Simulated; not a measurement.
The system is TaCuN2.

```
Ta Cu N
1.0
     1.56800    0.90529    5.81267
    -1.56800    0.90529    5.81267
     0.00000   -1.81057    5.81267
Ta Cu N
1 1 2
Direct
  0.50000 0.50000 0.50000
  0.00000 0.00000 0.00000
  0.88100 0.88100 0.88100
  0.11900 0.11900 0.11900
```

Base run:

| Property | Result |
| --- | --- |
| Program | unnamed code |
| Functional | PBEsol |
| Potentials or basis | built-in PAW |
| Cutoff | 420 eV |
| Density cutoff | 1680 eV |
| k mesh | 10 × 10 × 10 |
| Occupations | fermi-dirac, width 0.05 eV |
| Spin | no spin polarisation |
| Hubbard terms | Cu d U = 2 eV, Ta d U = 2 eV |

Its results: band gap on the k mesh 1.08 eV, indirect (least direct gap 1.81 eV); pressure 19.4 GPa; largest force 6.326 eV/Å.

The run is repeated on the same cell with these changes: hubbard terms from Cu d U = 2 eV, Ta d U = 2 eV to Cu d U = 6 eV, Ta d U = 6 eV. What comes out?

Band gap on the k mesh 1.32 eV, indirect (least direct gap 1.86 eV); pressure 23.8 GPa; largest force 6.171 eV/Å.

Caveats: the k mesh misses the band edges, so the gap on the mesh is wider than the one along the path; spin-orbit coupling is left out, which moves the levels of the heavy elements; the PAW data sets come from PBE, with cores solved anew for the run's functional, which leaves a small shift of forces and pressure; forces of over 1 eV/Å show positions far from the minimum, so gaps and moduli don't describe the material at rest.

Not every run made on this cell is shown here.

Two timed runs behind this (PBEsol+U band structure; inputs of 4 atoms) needed 13 s of wall time each, on 2 threads of Arm Neoverse V1. Launch command: `dft run input.yaml --threads 2 --pin off --max-ram 5632MiB --backend cpu --events-out ev --progress --plain --runs-dir out`. The hosts were shared with other jobs. The program was a development build.
